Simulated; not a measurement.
**¹⁷O NMR of the central transition in Cs2SnH6O12**

Cell: a measured structure from the Crystallography Open Database (COD), ions relaxed with PBE at fixed cell.

Space group P-3 (No. 147); a = 7.5575, c = 5.1050 Å, γ = 120.00°.

| site | Wyckoff | site symmetry | x | y | z |
| --- | --- | --- | --- | --- | --- |
| Cs | 2d | 3.. | 0.6667 | 0.3333 | 0.6118 |
| Sn | 1b | -3.. | 0.0000 | 0.0000 | 0.5000 |
| H | 6g | 1 | 0.2978 | 0.0270 | 0.9995 |
| O10 | 6g | 1 | 0.2635 | 0.1881 | 0.2705 |
| O16 | 6g | 1 | 0.3628 | 0.0754 | 0.1785 |

One atom of each set is listed.

Computed with an electronic-structure code: DFT, PBE, plane waves and PAW, scalar-relativistic, 420 eV cutoff, Γ-centred 5×5×6 k-points, Fermi–Dirac smearing 0.05 eV.

¹⁷O has I = 5/2 and Q = -25.58 mb (Pyykkö 2018); at 7.05 T its Larmor frequency is ν₀ = 40.7 MHz. Only the quadrupole interaction is simulated: positions count from each site's isotropic chemical shift, and shift anisotropy, dipolar and J coupling are left out.

(1) Simulate the second-order pattern (static powder, Gaussian broadening 10 kHz) of site O10 (1 O at 1.47 Å, 1 Sn at 2.13 Å; also 2 H at 1.60–1.94 Å, 1 Cs at 3.19 Å).

## Answers

(1) The calculation gives C_Q = -17.2 MHz and η = 0.44, so ν_Q = 2.58 MHz and the centre of gravity lies at -1141 ppm (-46.4 kHz).

```tsv
offset (kHz)	height
-227.2	0
-211.9	16
-196.6	45
-181.3	48
-165.9	51
-150.6	55
-135.3	59
-119.9	65
-104.6	75
-89.3	96
-74.0	100
-58.6	79
-43.3	73
-28.0	70
-12.7	69
2.7	66
18.0	58
33.3	67
48.7	95
64.0	88
79.3	51
94.6	43
110.0	15
125.3	0
```

The structure holds O–O bonds (1.47 Å). At O10 V_zz points along the shorter of its two bonds, to O (within 4°).

Without spin–orbit coupling (the program notes it for Sn) the gradients can shift by some per cent, and by up to a factor of two, as the program warns. The entry's hydrogen positions were far off; the other atoms hardly move on relaxation.

Run time: the run behind this (21 atoms in its input) took 2.8 min of wall time on one thread of Arm Neoverse V2. Launch command: `dft run input.yaml --threads 1 --pin off --max-ram 3072MiB --backend cpu --events-out ev --progress --plain --runs-dir out`. The host was shared, and the program was a development build.
